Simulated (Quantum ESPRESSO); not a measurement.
# ZnCu (P1) in Quantum ESPRESSO: single point with vdW-DF3-opt2

Aim: the single point of ZnCu with vdW-DF3-opt2.

Program: Quantum ESPRESSO 7.5. These are calculated values, not measurements. Logs are shortened: lines on timing, memory, paths and dates and some standing lists are left out, and cuts for length are marked.

### Step 1. The crystal as given

The typed cell holds 4 atoms: a = 2.945 Å, b = 2.945 Å, c = 5.890 Å, α = 90.00°, β = 90.00°, γ = 90.00°.

### Step 2. Single point, vdW-DF3-opt2

Contents of pw.in:

```
&CONTROL
  calculation = 'scf'
  prefix = 'pwscf'
  outdir = './tmp'
  pseudo_dir = './pseudo'
  tprnfor = .true.
  tstress = .true.
  disk_io = 'nowf'
/
&SYSTEM
  ibrav = 0
  A = 2.945
  nat = 4
  ntyp = 2
  ecutwfc = 45
  ecutrho = 360
  nbnd = 51
  input_dft = 'vdw-df3-opt2'
  occupations = 'smearing'
  smearing = 'mv'
  degauss = 0.01469973
/
&ELECTRONS
  conv_thr = 8d-10
  electron_maxstep = 120
  mixing_beta = 0.5
/
ATOMIC_SPECIES
Zn    65.3800 zn_pbesol_v1.uspp.F.UPF
Cu    63.5460 cu_pbesol_v1.2.uspp.F.UPF
CELL_PARAMETERS alat
   1.0000000000    0.0000000000    0.0000000000
   0.0000000000    1.0000000000    0.0000000000
   0.0000000000    0.0000000000    2.0000000000
ATOMIC_POSITIONS alat
Zn     0.4276266600    0.4287476200    0.7249636200
Zn     0.5644104800    0.4043965100    1.2806160600
Cu     0.9288505500    0.1099066000    0.1377094600
Cu     0.0791123200    0.0569492700    0.8567108600
K_POINTS automatic
8 8 4 0 0 0
```

Potentials or basis: GBRV 1.5 PBEsol.

Started as:

```console
OMP_NUM_THREADS=1 pw.x -in pw.in > pw.out
```

pw.out:

```text
This program is part of the open-source Quantum ESPRESSO suite
     for quantum simulation of materials; please cite
         "P. Giannozzi et al., J. Phys.:Condens. Matter 21 395502 (2009);
         "P. Giannozzi et al., J. Phys.:Condens. Matter 29 465901 (2017);
         "P. Giannozzi et al., J. Chem. Phys. 152 154105 (2020);
     in publications or presentations arising from this work. More details at

     IMPORTANT: XC functional enforced from input :
     Exchange-correlation= VDW-DF3-OPT2
                           (   1   4  46   0   4   0   0)
     Any further DFT definition will be discarded
     Please, verify this is what you really want

     G-vector sticks info
     --------------------
     sticks:   dense  smooth     PW     G-vecs:    dense   smooth      PW
     Sum         885     437    137                39879    14059    2475

     Using Slab Decomposition

     bravais-lattice index     =            0
     lattice parameter (alat)  =       5.5652  a.u.
     unit-cell volume          =     344.7327 (a.u.)^3
     number of atoms/cell      =            4
     number of atomic types    =            2
     number of electrons       =        78.00
     number of Kohn-Sham states=           51
     kinetic-energy cutoff     =      45.0000  Ry
     charge density cutoff     =     360.0000  Ry
     scf convergence threshold =      8.0E-10
     mixing beta               =       0.5000
     number of iterations used =            8  plain     mixing
     Exchange-correlation= VDW-DF3-OPT2
                           (   1   4  46   0   4   0   0)

     celldm(1)=   5.565243  celldm(2)=   0.000000  celldm(3)=   0.000000
     celldm(4)=   0.000000  celldm(5)=   0.000000  celldm(6)=   0.000000

     crystal axes: (cart. coord. in units of alat)
               a(1) = (   1.000000   0.000000   0.000000 )
               a(2) = (   0.000000   1.000000   0.000000 )
               a(3) = (   0.000000   0.000000   2.000000 )

     reciprocal axes: (cart. coord. in units 2 pi/alat)
               b(1) = (  1.000000  0.000000  0.000000 )
               b(2) = (  0.000000  1.000000  0.000000 )
               b(3) = (  0.000000  0.000000  0.500000 )

     PseudoPot. # 1 for Zn read from file:
     zn_pbesol_v1.uspp.F.UPF
     Pseudo is Ultrasoft, Zval = 20.0
     Generated by new atomic code, or converted to UPF format
     Using radial grid of  943 points,  6 beta functions with:
                l(1) =   0
                l(2) =   0
                l(3) =   1
                l(4) =   1
                l(5) =   2
                l(6) =   2
     Q(r) pseudized with  8 coefficients,  rinner =    1.100   1.100   1.100
                                                       1.100   1.100

     PseudoPot. # 2 for Cu read from file:
     cu_pbesol_v1.2.uspp.F.UPF
     Pseudo is Ultrasoft + core correction, Zval = 19.0
     Generated by new atomic code, or converted to UPF format
     Using radial grid of  867 points,  6 beta functions with:
                l(1) =   0
                l(2) =   0
                l(3) =   1
                l(4) =   1
                l(5) =   2
                l(6) =   2
     Q(r) pseudized with  8 coefficients,  rinner =    1.150   1.150   1.150
                                                       1.150   1.150

     atomic species   valence    mass     pseudopotential
     Zn               20.00    65.38000     Zn( 1.00)
     Cu               19.00    63.54600     Cu( 1.00)

     No symmetry found

   Cartesian axes

     site n.     atom                  positions (alat units)
         1        Zn     tau(   1) = (   0.4276267   0.4287476   0.7249636  )
         2        Zn     tau(   2) = (   0.5644105   0.4043965   1.2806161  )
         3        Cu     tau(   3) = (   0.9288506   0.1099066   0.1377095  )
         4        Cu     tau(   4) = (   0.0791123   0.0569493   0.8567109  )

     number of k points=   132  Marzari-Vanderbilt smearing, width (Ry)=  0.0147

     Number of k-points >= 100: set verbosity='high' to print them.

     Dense  grid:    39879 G-vectors     FFT dimensions: (  36,  36,  72)

     Smooth grid:    14059 G-vectors     FFT dimensions: (  24,  24,  48)

     Initial potential from superposition of free atoms

     starting charge      75.9997, renormalised to      78.0000

     %%%%%%%%%%%%%%%%%%%%%%%%%%%%%%%%%%%%%%%%%%%%%%%%%%%%%%%%%%%%%%%%%%%%%%%%
     %                                                                      %
     % You are using vdW-DF, which was implemented by the Thonhauser group. %
     % Please cite the following two papers that made this development      %
     % possible and the two reviews that describe the various versions:     %
     %                                                                      %
     %   T. Thonhauser et al., PRL 115, 136402 (2015).                      %
     %   T. Thonhauser et al., PRB 76, 125112 (2007).                       %
     %   K. Berland et al., Rep. Prog. Phys. 78, 066501 (2015).             %
     %   D.C. Langreth et al., J. Phys.: Condens. Matter 21, 084203 (2009). %
     %                                                                      %
     % If you are calculating stress with vdW-DF, please also cite:         %
     %                                                                      %
     %   R. Sabatini et al., J. Phys.: Condens. Matter 24, 424209 (2012).   %
     %                                                                      %
     %%%%%%%%%%%%%%%%%%%%%%%%%%%%%%%%%%%%%%%%%%%%%%%%%%%%%%%%%%%%%%%%%%%%%%%%

     %%%%%%%%%%%%%%%%%%%%%%%%%%%%%%%%%%%%%%%%%%%%%%%%%%%%%%%%%%%%%%%%%%%%%%%%
     %                                                                      %
     %  vdW-DF NEWS:                                                        %
     %                                                                      %
     %  * vdW-DF3 is now available. DOI: 10.1021/acs.jctc.0c00471           %
     %    use with input_dft = 'vdW-DF3-opt1' or 'vdW-DF3-opt2'             %
     %                                                                      %
     %  * Unscreened and range-separated hybrid vdW-DF-cx functionals       %
     %    DOI: 10.1063/1.4986522 and 10.1088/1361-648X/ac2ad2               %
     %    use with input_dft = 'vdW-DF-cx0'    and 'vdW-DF-ahcx'            %
     %  * Unscreened and range-separated hybrid vdW-DF2-b86r functionals    %
     %    DOI: 10.1063/1.4986522 and DOI: 10.1103/PhysRevX.12.041003        %
     %    use with input_dft = 'vdW-DF2-br0' and 'vdW-DF2-ahbr'             %
     %                                                                      %
     %%%%%%%%%%%%%%%%%%%%%%%%%%%%%%%%%%%%%%%%%%%%%%%%%%%%%%%%%%%%%%%%%%%%%%%%

     Starting wfcs are   52 randomized atomic wfcs

     Self-consistent Calculation

     iteration #  1     ecut=    45.00 Ry     beta= 0.50
     Davidson diagonalization with overlap
     ethr =  1.00E-02,  avg # of iterations =  5.8

     total energy              =   -1707.94950308 Ry
     estimated scf accuracy    <      33.59790543 Ry

     iteration #  2     ecut=    45.00 Ry     beta= 0.50
     Davidson diagonalization with overlap
     ethr =  1.00E-02,  avg # of iterations =  3.3

     total energy              =   -1710.14041255 Ry
     estimated scf accuracy    <     171.02776523 Ry

     iteration #  3     ecut=    45.00 Ry     beta= 0.50
     Davidson diagonalization with overlap
     ethr =  1.00E-02,  avg # of iterations =  3.4

     total energy              =   -1726.71981562 Ry
     estimated scf accuracy    <      29.43723389 Ry

     iteration #  4     ecut=    45.00 Ry     beta= 0.50
     Davidson diagonalization with overlap
     ethr =  1.00E-02,  avg # of iterations =  2.0

     total energy              =   -1729.30785437 Ry
     estimated scf accuracy    <       6.71443845 Ry

     iteration #  5     ecut=    45.00 Ry     beta= 0.50
     Davidson diagonalization with overlap
     ethr =  8.61E-03,  avg # of iterations =  1.0

     total energy              =   -1729.30431596 Ry
     estimated scf accuracy    <       2.13191431 Ry

     iteration #  6     ecut=    45.00 Ry     beta= 0.50
     Davidson diagonalization with overlap
     ethr =  2.73E-03,  avg # of iterations =  1.0

     total energy              =   -1729.09918320 Ry
     estimated scf accuracy    <       1.09259210 Ry

     iteration #  7     ecut=    45.00 Ry     beta= 0.50
     Davidson diagonalization with overlap
     ethr =  1.40E-03,  avg # of iterations =  1.1

     total energy              =   -1729.01412131 Ry
     estimated scf accuracy    <       0.36894051 Ry

     iteration #  8     ecut=    45.00 Ry     beta= 0.50
     Davidson diagonalization with overlap
     ethr =  4.73E-04,  avg # of iterations =  2.1

     total energy              =   -1729.04164732 Ry
     estimated scf accuracy    <       0.05447714 Ry

     iteration #  9     ecut=    45.00 Ry     beta= 0.50
     Davidson diagonalization with overlap
     ethr =  6.98E-05,  avg # of iterations =  3.1

     total energy              =   -1729.03458021 Ry
     estimated scf accuracy    <       0.02973999 Ry

     iteration # 10     ecut=    45.00 Ry     beta= 0.50
     Davidson diagonalization with overlap
     ethr =  3.81E-05,  avg # of iterations =  2.7

     total energy              =   -1729.03589800 Ry
     estimated scf accuracy    <       0.00292453 Ry

     iteration # 11     ecut=    45.00 Ry     beta= 0.50
     Davidson diagonalization with overlap
     ethr =  3.75E-06,  avg # of iterations =  5.5

     total energy              =   -1729.03653627 Ry
     estimated scf accuracy    <       0.00004073 Ry

     iteration # 12     ecut=    45.00 Ry     beta= 0.50
     Davidson diagonalization with overlap
     ethr =  5.22E-08,  avg # of iterations =  2.0

     total energy              =   -1729.03654128 Ry
     estimated scf accuracy    <       0.00001192 Ry

     iteration # 13     ecut=    45.00 Ry     beta= 0.50
     Davidson diagonalization with overlap
     ethr =  1.53E-08,  avg # of iterations =  2.0

     total energy              =   -1729.03654234 Ry
     estimated scf accuracy    <       0.00000113 Ry

     iteration # 14     ecut=    45.00 Ry     beta= 0.50
     Davidson diagonalization with overlap
     ethr =  1.45E-09,  avg # of iterations =  2.0

     total energy              =   -1729.03654257 Ry
     estimated scf accuracy    <       0.00000025 Ry

     iteration # 15     ecut=    45.00 Ry     beta= 0.50
     Davidson diagonalization with overlap
     ethr =  3.17E-10,  avg # of iterations =  2.0

     total energy              =   -1729.03654261 Ry
     estimated scf accuracy    <       0.00000001 Ry

     iteration # 16     ecut=    45.00 Ry     beta= 0.50
     Davidson diagonalization with overlap
     ethr =  1.83E-11,  avg # of iterations =  2.0

     End of self-consistent calculation

     Number of k-points >= 100: set verbosity='high' to print the bands.

     the Fermi energy is    15.9570 ev

!    total energy              =   -1729.03654262 Ry
     estimated scf accuracy    <          3.3E-10 Ry
     smearing contrib. (-TS)   =      -0.00027417 Ry
     internal energy E=F+TS    =   -1729.03626845 Ry

     The total energy is F=E-TS. E is the sum of the following terms:
     one-electron contribution =   -1603.62834420 Ry
     hartree contribution      =     837.30765077 Ry
     xc contribution           =    -161.71415504 Ry
     ewald contribution        =    -801.00141998 Ry

     convergence has been achieved in  16 iterations

     Forces acting on atoms (cartesian axes, Ry/au):

     atom    1 type  1   force =     0.75161319    1.00665258   -1.18910658
     atom    2 type  1   force =     0.20799196    0.03911455    0.94418297
     atom    3 type  2   force =    -0.01873740   -0.00729837   -0.12928702
     atom    4 type  2   force =    -0.94086776   -1.03846875    0.37421064

     Total force =     2.459537     Total SCF correction =     0.000177

     Computing stress (Cartesian axis) and pressure

          total   stress  (Ry/bohr**3)                   (kbar)     P=     1189.72
   0.00744210   0.00492854   0.00000062         1094.77      725.01        0.09
   0.00492854   0.00740902  -0.00174516          725.01     1089.90     -256.72
   0.00000062  -0.00174516   0.00941149            0.09     -256.72     1384.48

=------------------------------------------------------------------------------=
   JOB DONE.
=------------------------------------------------------------------------------=
```

It took 6.4 min on 1 thread of Intel Xeon Platinum 8259CL at 2.50GHz (Skylake/Cascade Lake), shared host; peak memory 0.36 GiB.

Results:

```
Free energy            : -23524.7406 eV
Pressure               : 119.0 GPa
Largest force          : 44.475 eV/Å
Band gap on the k mesh : none (metal or under the smearing width)
```

Forces in eV/Å, atoms in the order of the input:
```
Zn   19.325  25.882 -30.573
Zn    5.348   1.006  24.276
Cu   -0.482  -0.188  -3.324
Cu  -24.191 -26.700   9.621
```

Caveat: the potentials were made for another functional, which shifts forces and pressure; the pressure on the cell as given is tens of GPa.

### Step 3. The reference run

An earlier run on the cell as given: functional PBE; potentials or basis SSSP 1.3 efficiency PBE; cutoff 748 eV; density cutoff 5987 eV; k mesh 9 × 9 × 5; occupations fermi-dirac, width 0.05 eV; no spin polarisation.

- Pressure: 123.7 GPa
- Largest force: 44.357 eV/Å
- Band gap on the k mesh: none (metal or under the smearing width)
